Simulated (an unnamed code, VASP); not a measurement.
One calculation of SiRu, two programs

INCAR

```
SYSTEM = SiRu
PREC     = Accurate       ! precision mode
ENCUT    = 520            ! plane-wave cutoff, eV
EDIFF    = 1E-7           ! SCF threshold, eV
ISMEAR   = -1             ! smearing method
SIGMA    = 0.05           ! smearing width, eV
LREAL    = .FALSE.        ! projectors in reciprocal space
LASPH    = .TRUE.         ! aspherical terms in the spheres
NELM     = 100            ! most SCF steps
ALGO     = Normal         ! electronic algorithm
ISIF     = 2              ! what is computed and relaxed
LWAVE    = .FALSE.        ! write WAVECAR
LCHARG   = .FALSE.        ! write CHGCAR
GGA      = PE             ! functional
NBANDS   = 16             ! bands
```

Contents of KPOINTS:

```
Automatic mesh
0
G
  9 9 9
  0 0 0
```

Contents of POSCAR:

```
SiRu
1.0
    2.8767121567      0.0000000000      0.0000000000
    0.0000000000      2.8767121567      0.0000000000
    0.0000000000      0.0000000000      2.8767121567
Ru Si
1 1
Direct
    0.0000000000      0.0000000000      0.0000000000
    0.5000000000      0.5000000000      0.5000000000
```

The input input.yaml:

```yaml
crystal:
  lattice:
    - [2.8767121567, 0.0, 0.0]
    - [0.0, 2.8767121567, 0.0]
    - [0.0, 0.0, 2.8767121567]
  atoms:
    - { symbol: Ru, position: [0.0, 0.0, 0.0] }
    - { symbol: Si, position: [0.5, 0.5, 0.5] }
hamiltonian:
  xc: pbe
  pseudopotentials: { kind: paw }
kpoints:
  mp_grid: { grid: [9, 9, 9] }
scf:
  occupations: { method: fermi_dirac, width: 0.05 }
output:
  forces: true
  stress: true
  eigenvalues: true
```

Change from the starting cell: volume scaled by 0.96.

Alike in both runs: task single point; functional PBE; k mesh 9 × 9 × 9; occupations fermi-dirac, width 0.05 eV; no spin polarisation.

```csv
,VASP,unnamed code
version,VASP 6.6.1,unnamed code
potentials or method,"VASP PAW PBE potentials, release 64 (Ru_pv, Si)",unnamed-code PAW
plane-wave cutoff (eV),520,420
valence electrons in the cell,18,20
```

|  | VASP | unnamed code | unnamed code less VASP |
| --- | --- | --- | --- |
| gap on the k mesh at the Fermi level (eV) | none | none | - |
| pressure (GPa) | 18.4 | 18.4 | -0.04 |

A gap of «none» marks a metal or a gap that the smearing closes. The functional is the same, so the differences come from potentials, cutoffs and numerics. The two sets of potentials don't hold the same shells in valence.

How long it took:

|  | VASP | unnamed code |
| --- | --- | --- |
| wall time | not given | 0.79 s |
| run on | 1 core | 1 thread |
| processor | Intel Xeon 6975P-C (Granite Rapids) | Intel Xeon at 2.3 GHz |
| launch command | `mpirun -np 1 vasp_std > vasp.out` | `dft run input.yaml --threads 1 --pin off --max-ram 3584MiB --backend cpu --events-out ev --progress --plain --runs-dir out` |

Each run was timed once on a host shared with other jobs, which can slow it. A time includes anything else that the run computed. The unnamed code was a development build.
